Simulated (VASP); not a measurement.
Input of a VASP 6.6.1 run:

The input POSCAR:

```
Li2O
1.0
    0.0000000000      2.1600602633      2.1600602633
    2.1600602633      0.0000000000      2.1600602633
    2.1600602633      2.1600602633      0.0000000000
O Li
1 2
Direct
    0.0000000000      0.0000000000      0.0000000000
    0.2500000000      0.2500000000      0.2500000000
    0.7500000000      0.7500000000      0.7500000000
```

The input INCAR.step1:

```
SYSTEM = Li2O
PREC     = Accurate       ! precision mode
ENCUT    = 520            ! plane-wave cutoff, eV
EDIFF    = 1E-5           ! SCF threshold, eV
ISMEAR   = 0              ! smearing method
SIGMA    = 0.1            ! smearing width, eV
LREAL    = .FALSE.        ! projectors in reciprocal space
LASPH    = .TRUE.         ! aspherical terms in the spheres
NELM     = 80             ! most SCF steps
ALGO     = Normal         ! electronic algorithm
ISIF     = 2              ! what is computed and relaxed
LWAVE    = .TRUE.         ! write WAVECAR
LCHARG   = .FALSE.        ! write CHGCAR
NBANDS   = 13             ! bands
GGA      = PE             ! functional
```

INCAR.step2

```
SYSTEM = Li2O
PREC     = Accurate       ! precision mode
ENCUT    = 520            ! plane-wave cutoff, eV
EDIFF    = 1E-7           ! SCF threshold, eV
ISMEAR   = 0              ! smearing method
SIGMA    = 0.1            ! smearing width, eV
LREAL    = .FALSE.        ! projectors in reciprocal space
LASPH    = .TRUE.         ! aspherical terms in the spheres
NELM     = 80             ! most SCF steps
ALGO     = Normal         ! electronic algorithm
ISIF     = 2              ! what is computed and relaxed
LWAVE    = .FALSE.        ! write WAVECAR
LCHARG   = .FALSE.        ! write CHGCAR
GGA      = B3             ! functional
LHFCALC  = .TRUE.         ! exact exchange
AEXX     = 0.2            ! exact-exchange fraction
AGGAX    = 0.72         
AGGAC    = 0.81         
ALDAC    = 0.19         
PRECFOCK = Fast         
IVDW     = 2              ! dispersion correction
NBANDS   = 13             ! bands
ISTART   = 1
```

The input KPOINTS:

```
Automatic mesh
0
G
  5 5 5
  0 0 0
```

Potentials or basis: VASP PAW PBE potentials, release 64 (O, Li_sv).

Command:

```sh
$ cat potpaw_PBE.64/O/POTCAR potpaw_PBE.64/Li_sv/POTCAR > POTCAR
$ cp INCAR.step1 INCAR
$ mpirun -np 1 vasp_std > vasp.out
$ cp INCAR.step2 INCAR
$ mpirun -np 1 vasp_std > vasp.out
```

Task: Estimate the dispersion energy per atom.

Result: -2.118 eV.

Task: What does it give for the band gap on the k mesh?

Result: 8.05 eV, indirect (least direct gap 9.31 eV).

Caveat: the k mesh is coarse (spacing up to 0.50 Å⁻¹), so the values aren't converged, least of all with exact exchange; an odd mesh through Γ misses points on the zone boundary, where band edges often lie.

Timing: the VASP run behind this (3 atoms in its input) needed 2.3 min of wall time on one MPI rank of Intel Xeon Platinum 8488C (Sapphire Rapids). The host was shared with other jobs.
